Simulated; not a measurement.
**Cs2O: energy from the work of forces and stress**

```yaml
crystal:
  lattice:
    - [2.12800, 1.22860, 6.33000]
    - [-2.12800, 1.22860, 6.33000]
    - [0.00000, -2.45720, 6.33000]
  atoms:
    - { symbol: Cs, position: [0.25600, 0.25600, 0.25600] }
    - { symbol: Cs, position: [0.74400, 0.74400, 0.74400] }
    - { symbol: O, position: [0.00000, 0.00000, 0.00000] }
```

Theory: DFT PBE, scalar-relativistic, plane waves, PAW.

Plane waves to 420 eV, a k mesh through Γ of 9×9×9 on the computed 3-atom cell and Gaussian smearing (0.02 eV); no spin polarisation.

At the start the stress (GPa, compression positive, xx yy zz yz xz xy) is 0.75 0.75 1.38 0.00 0.00 0.00 and the forces (eV/Å) are Cs1 (0.00, 0.00, -0.02); Cs2 (0.00, 0.00, 0.02); O3 (0.00, 0.00, 0.00). Each variant moves atoms by u and then strains the cell by ε, so an atom ends at (r + u)(1 + ε); shears are tensor components, each standing twice in ε. The starting volume is 99.30 Å³.

Variant 1: strain (xx yy zz yz xz xy, %) 1.46 1.46 -1.54 0.00 0.00 0.00, moves (Å) Cs1 (0.000, 0.000, -0.037); Cs2 (0.000, 0.000, 0.037). There the stress is 0.03 0.03 0.70 0.00 0.00 0.00 GPa and the forces (eV/Å) are Cs1 (0.00, 0.00, 0.17); Cs2 (0.00, 0.00, -0.17); O3 (0.00, 0.00, 0.00).

Variant 2: strain (xx yy zz yz xz xy, %) -2.02 -2.02 -5.02 0.00 0.00 0.00, moves (Å) Cs1 (0.000, 0.000, -0.088); Cs2 (0.000, 0.000, -0.052); O3 (0.000, 0.000, 0.140). There the stress is 3.65 3.65 3.76 0.00 0.00 0.00 GPa and the forces (eV/Å) are Cs1 (0.00, 0.00, 0.02); Cs2 (0.00, 0.00, 0.77); O3 (0.00, 0.00, -0.79).

Variant 3: strain (xx yy zz yz xz xy, %) 5.46 4.51 4.99 -0.86 -1.00 -0.31, moves (Å) Cs1 (0.013, -0.078, 0.022); Cs2 (-0.025, 0.034, -0.009); O3 (0.013, 0.044, -0.013). There the stress is -1.59 -1.60 -1.06 -0.02 0.13 -0.10 GPa and the forces (eV/Å) are Cs1 (-0.02, 0.05, 0.35); Cs2 (0.03, -0.01, -0.40); O3 (-0.01, -0.04, 0.06).

Variant 4: strain (xx yy zz yz xz xy, %) 3.05 3.05 1.55 0.00 0.00 0.00, moves (Å) Cs1 (0.000, 0.000, 0.184); Cs2 (0.000, 0.000, -0.184). There the stress is 1.12 1.12 2.31 0.00 0.00 0.00 GPa and the forces (eV/Å) are Cs1 (0.00, 0.00, -0.55); Cs2 (0.00, 0.00, 0.55); O3 (0.00, 0.00, 0.00).

Q: Estimate each change of free energy from forces and stresses by the trapezoid rule along the path (r + tu)(1 + tε), t from 0 to 1, and compare with the computed change.

A: The derivative of the energy along the path is −F·u(1 + tε) for the atoms and −V σ(1 + tε)⁻¹ : ε for the cell, with F, σ and V taken at t (σ positive in compression; 1 eV/Å³ = 160.2 GPa). Averaging t = 0 and t = 1 gives, in meV per atom:
```tsv
variant	work on atoms	work on cell	sum	computed
1	1.8	1.0	2.8	2.9
2	24.0	43.1	67.1	66.0
3	-0.5	9.4	8.9	13.2
4	35.4	-18.2	17.2	19.7
```

The rule is exact for a quadratic energy surface and overshoots a term ct³ by c/2, so the difference between the last two columns measures the net anharmonic part along the path (terms of opposite sign can cancel, and the finite basis adds a little): 2 to 33 % here.

Time and hardware: 5 timed runs behind this (PBE single point; inputs of 3 atoms) took 9.2 to 74 s of wall time each (median 10 s), on one thread of Intel Xeon Platinum 8488C (Sapphire Rapids), where recorded. Some hosts were shared, so the times are rough. The program was a development build.
